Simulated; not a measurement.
# ZrO2: gradients before and after relaxing the atoms

Start: a refined structure from the COD, atoms as given.

Space group P2_1/c (No. 14); a = 5.0701, b = 5.2095, c = 5.1975 Å, β = 98.44°.

```
site  Wyckoff  site symmetry       x       y       z
  Zr       4e              1  0.2752  0.0372  0.2091
  O5       4e              1  0.0819  0.3562  0.3208
  O9       4e              1  0.4441  0.7584  0.4893
```

One atom of each set is listed.

All values are calculated (DFT, PBE, plane waves and PAW (field gradients read without the response of the frozen cores, which leaves them typically 4 to 6 % off), scalar-relativistic, 420 eV cutoff, Γ-centred 4×4×4 k-points, Fermi–Dirac smearing 0.02 eV), not measured.

The largest force at the start is 0.38 eV/Å. Relaxing the ions at fixed cell moves them by 0.030 Å at most (atom 6, O) and 0.025 Å rms.

| site | moved (Å) | first shell before | first shell after | V_zz before (10²¹ V/m²) | η before |
| --- | --- | --- | --- | --- | --- |
| Zr | 0.019 | 7 O at 2.03–2.23 Å | 7 O at 2.04–2.22 Å | 7.00 | 0.43 |
| O5 | 0.030 | 3 Zr at 2.03–2.18 Å | 3 Zr at 2.04–2.18 Å | 1.60 | 0.71 |
| O9 | 0.026 | 4 Zr at 2.14–2.23 Å | 4 Zr at 2.13–2.22 Å | -1.25 | 0.61 |

(1) What are V_zz and η after the relaxation?

Answers

(1) 

| site | V_zz after | η after | change of V_zz |
| --- | --- | --- | --- |
| Zr | 7.04 | 0.32 | +0.04 |
| O5 | 1.51 | 0.92 | -0.09 |
| O9 | -1.36 | 0.65 | -0.11 |

The largest change of V_zz is on O9, from -1.25 to -1.36. The whole tensor moves most on Zr, by 1.85 along its most changed direction. In per cent, |V_zz| changes by 0 on Zr, -6 to +9 on O (all sites that start above 0.5). Where |V_zz| stays above 0.1, η moves most on O5, from 0.71 to 0.92.

Without spin–orbit coupling (the program notes it for Zr) the gradients can shift by some per cent, and by up to a factor of two, as the program warns.
Before: At this cell the PBE pressure is 10 GPa, so with PBE the cell would grow if it were relaxed. The entry's cell may itself be off.
After: At this cell the PBE pressure is 10 GPa, so with PBE the cell would grow if it were relaxed.

Timing: of two timed runs behind this (inputs of 12 atoms), the shorter took 9 s of wall time and the longer 27 s, on one thread of AMD EPYC 9R14 (Zen 4). Launch command: `dft run input.yaml --threads 1 --pin off --max-ram 3072MiB --backend cpu --events-out ev --progress --plain --runs-dir out`. The hosts were shared, and the program was a development build.
